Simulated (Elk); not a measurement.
## MnBr2: computed DOS

```xyz
3
Lattice="3.8714 0.0000 0.0000 -1.9357 3.3527 0.0000 0.0000 0.0000 6.4834" Properties=species:S:1:pos:R:3 pbc="T T T"
Mn    0.0000    0.0000    0.0000
Br    0.0000    2.2352    1.5050
Br    1.9357    1.1176    4.9784
```

The cell is the one relaxed in the Materials Project (mp-28306), not relaxed further here; entries there can be hypothetical.

Runs of this kind can end on a higher state of the open shell or of the magnetic order, so this needn't be the ground state of the method.

The calculation used DFT, PBE, all-electron APW+lo, Dirac cores, scalar-relativistic bands (Elk 11.2.3 with local patches).

Settings: a Γ-centred 8×8×5 k mesh, Fermi–Dirac smearing of 0.0136 eV, R·Kmax = 8 on the mean sphere radius, lmax = 10, spin-polarised from start moments Mn1 up, ending with a cell moment of 5.00 μB; no run of a second program bears this one out, and levels, gaps and moments can depend on Elk's basis and start.

States per eV and cell, averaged over 0.6 eV, from -5.1 to 5.7 eV, with energies (bin centres) from the valence-band top; empty bins are left out. The partial columns, the largest 5 alone, are parts inside the muffin-tin spheres by angular momentum, or the part between the spheres (interstitial), summed over atoms of an element and both spins.

| E (eV) | spin-up | spin-down | Mn d | Br p | interstitial | Mn s | Br d |
| --- | --- | --- | --- | --- | --- | --- | --- |
| -4.9 | 0.95 | 0.02 | 0.07 | 0.41 | 0.39 | 0.08 | 0.00 |
| -4.3 | 1.74 | 1.18 | 0.24 | 1.31 | 1.14 | 0.14 | 0.01 |
| -3.7 | 2.63 | 1.71 | 0.95 | 1.84 | 1.38 | 0.05 | 0.02 |
| -3.2 | 2.57 | 1.16 | 0.98 | 1.60 | 1.05 | 0.02 | 0.01 |
| -2.6 | 2.38 | 3.06 | 1.26 | 2.62 | 1.44 | 0.02 | 0.02 |
| -2.0 | 3.79 | 2.59 | 2.68 | 2.38 | 1.21 | 0.02 | 0.01 |
| -1.4 | 1.50 | 0.66 | 0.72 | 1.00 | 0.40 | 0.00 | 0.00 |
| -0.8 | 0.69 | 0.00 | 0.34 | 0.24 | 0.11 | 0.00 | 0.00 |
| -0.3 | 2.69 | 0.00 | 1.23 | 1.06 | 0.38 | 0.00 | 0.01 |
| 0.3 | 0.08 | 0.00 | 0.03 | 0.04 | 0.01 | 0.00 | 0.00 |
| 1.5 | 0.00 | 1.11 | 0.88 | 0.02 | 0.18 | 0.00 | 0.02 |
| 2.1 | 0.00 | 3.50 | 2.96 | 0.09 | 0.40 | 0.01 | 0.03 |
| 2.6 | 0.00 | 3.51 | 2.84 | 0.29 | 0.31 | 0.00 | 0.04 |
| 3.2 | 0.02 | 0.53 | 0.43 | 0.06 | 0.05 | 0.00 | 0.00 |
| 3.8 | 0.18 | 0.01 | 0.00 | 0.03 | 0.09 | 0.04 | 0.01 |
| 4.4 | 1.13 | 0.06 | 0.01 | 0.23 | 0.52 | 0.31 | 0.07 |
| 4.9 | 0.48 | 0.26 | 0.01 | 0.12 | 0.36 | 0.16 | 0.04 |
| 5.5 | 0.68 | 1.14 | 0.03 | 0.20 | 1.04 | 0.24 | 0.13 |

Problem. Where is the centre of the filled Mn d states between -15 eV and the top of the filled states?

Solution. -2.19 eV from the valence-band top.

Time and hardware: the Elk run behind this (3 atoms in its input) took 4.6 min on one thread (processor not recorded).
